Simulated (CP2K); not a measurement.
GaSb under changes of volume

One of the cells (28.625 Å³/atom); the others are scaled copies at fixed shape and fractional positions:

```
CELL_PARAMETERS angstrom
4.32608 0.00000 0.00000
2.16304 3.74649 0.00000
2.16304 1.24883 3.53223
ATOMIC_POSITIONS crystal
Sb 0.75000 0.75000 0.75000
Ga 0.00000 0.00000 0.00000
```

```yaml
Program: CP2K 2026.2
Functional: PBE
Potentials_or_basis: POTENTIAL_UZH Sb GTH-PBE-q5, Ga GTH-PBE-q13; TZVP-MOLOPT-PBE-GTH basis
Density_cutoff: 6123 eV
k_mesh: 8 × 8 × 8
Occupations: fermi-dirac, width 0.05 eV
Spin: no spin polarisation
```

```tsv
volume (Å³/atom)	energy over the lowest point (meV/atom)	pressure (GPa)	gap on the mesh (eV)
26.907	67.24	7.0	0.55
27.480	45.00	5.5	0.39
28.052	?	?	?
28.625	15.34	2.9	0.08
29.197	6.74	1.9	none
29.770	1.73	0.9	none
30.342	0.00	0.1	none
```

Problem. What does the run at 28.052 Å³/atom give?

Solution. Energy over the lowest point 27.90 meV/atom; pressure 4.1 GPa; gap on the mesh 0.23 eV.

Worked out: A Birch-Murnaghan fit of order 3 (a polynomial in V^(-2/3)) to the other rows has its minimum at 30.40 Å³/atom, just outside them, with B0 = V·E''(V) = 42 GPa and B' = 5.0. It gives 27.92 meV/atom at 28.052 Å³/atom, against the run's 27.90, and -dE/dV = 4.1 GPa, against 4.1.

Energies are extrapolated to zero smearing.

Caveats: the basis of atomic orbitals isn't converged, which shifts pressures, moduli and gaps; spin-orbit coupling is left out, which moves the levels of the heavy elements (some runs); the run breaks the cell's symmetry a little (some runs).

A mesh can miss the band edges.

A gap of «none» marks a metal or a gap under the smearing width.

Timing: 7 timed runs behind this (PBE single point; inputs of 2 atoms) took 26 to 35 s of wall time each (median 30 s), on one thread of Arm Neoverse V2. Launch command: `OMP_NUM_THREADS=1 cp2k.psmp -i gasb_eos.inp -o gasb_eos.out`. The hosts were shared with other jobs, which can slow a run.
